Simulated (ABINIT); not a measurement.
Input of an ABINIT 10.8.3 (patched build) run:

The input run.abi:

```
# Datasets: ground state, then fixed potential
ndtset 2

# Pseudopotentials
pp_dirpath "./"
pseudos "O.GGA_PBE-JTH.xml, Li.GGA_PBE-JTH.xml"

# Structure
acell 3.2906690246 3.2906690246 3.2906690246 Angstrom
rprim
     0.0000000000     0.7071067812     0.7071067812
     0.7071067812     0.0000000000     0.7071067812
     0.7071067812     0.7071067812     0.0000000000
ntypat 2
znucl 8 3
natom 3
typat 1 2 2
xcart
     0.0000000000     0.0000000000     0.0000000000
     1.1634271910     1.1634271910     1.1634271910
     3.4902815728     3.4902815728     3.4902815728 Angstrom

# Plane-wave basis
ecut 23.0
pawecutdg 45.0

# Exchange and correlation
ixc -106132

# Bands and occupations
occopt 3
tsmear 0.05 eV

# SCF cycle
nstep 100

# Output
iomode 3
prtwf 0
prteig 0
prtebands 0
enunit 1
prtden1 1

# Dataset 1
kptopt1 1
ngkpt1 10 10 10
nshiftk1 1
shiftk1 0.0 0.0 0.0
nband1 10
tolvrs1 1.0e-9

# Dataset 2: bands along G-X-W-K-G-L-U-W-L-K
iscf2 -2
getden2 1
nband2 14
nbdbuf2 2
tolwfr2 1.0e-12
kptopt2 -9
ndivsm2 6
prteig2 1
prtvol2 -3
kptbounds2
     0.0000000000     0.0000000000     0.0000000000
     0.5000000000     0.0000000000     0.5000000000
     0.5000000000     0.2500000000     0.7500000000
     0.3750000000     0.3750000000     0.7500000000
     0.0000000000     0.0000000000     0.0000000000
     0.5000000000     0.5000000000     0.5000000000
     0.6250000000     0.2500000000     0.6250000000
     0.5000000000     0.2500000000     0.7500000000
     0.5000000000     0.5000000000     0.5000000000
     0.3750000000     0.3750000000     0.7500000000
```

Potentials or basis: JTH PAW PBE v2.0.

Launch:

```console
$ abinit run.abi > log 2>&1
```

What does it give for the band gap on the k mesh?

5.04 eV, indirect (least direct gap 5.17 eV).

Predict the band gap along the path.

5.04 eV, indirect (least direct gap 5.17 eV).

Predict the pressure.

-1.3 GPa.

Levels at the corners of the path, in eV from the valence-band top:
| point | band 4 | band 5 | band 6 | band 7 | band 8 | band 9 |
| --- | --- | --- | --- | --- | --- | --- |
| Γ | 0.00 | 0.00 | 0.00 | 5.17 | 11.83 | 11.83 |
| X | -1.59 | -1.35 | -1.35 | 5.04 | 13.39 | 13.39 |
| W | -1.77 | -1.47 | -1.47 | 7.21 | 10.29 | 13.90 |
| K | -1.96 | -1.50 | -1.06 | 6.58 | 11.44 | 13.17 |
| Γ | 0.00 | 0.00 | 0.00 | 5.17 | 11.83 | 11.83 |
| L | -2.71 | -0.44 | -0.44 | 9.18 | 9.60 | 11.99 |
| U | -1.96 | -1.50 | -1.06 | 6.58 | 11.44 | 13.17 |
| W | -1.77 | -1.47 | -1.47 | 7.21 | 10.29 | 13.90 |
| L | -2.71 | -0.44 | -0.44 | 9.18 | 9.60 | 11.99 |
| K | -1.96 | -1.50 | -1.06 | 6.58 | 11.44 | 13.17 |

Caveat: the PAW data sets were made with another functional, which shifts forces and pressure a little.

Timing: the BP86 band structure behind this (3 atoms in its input) took 34 s (wall time) on one thread of Arm Neoverse V2. The host was shared with other jobs, which can slow a run.
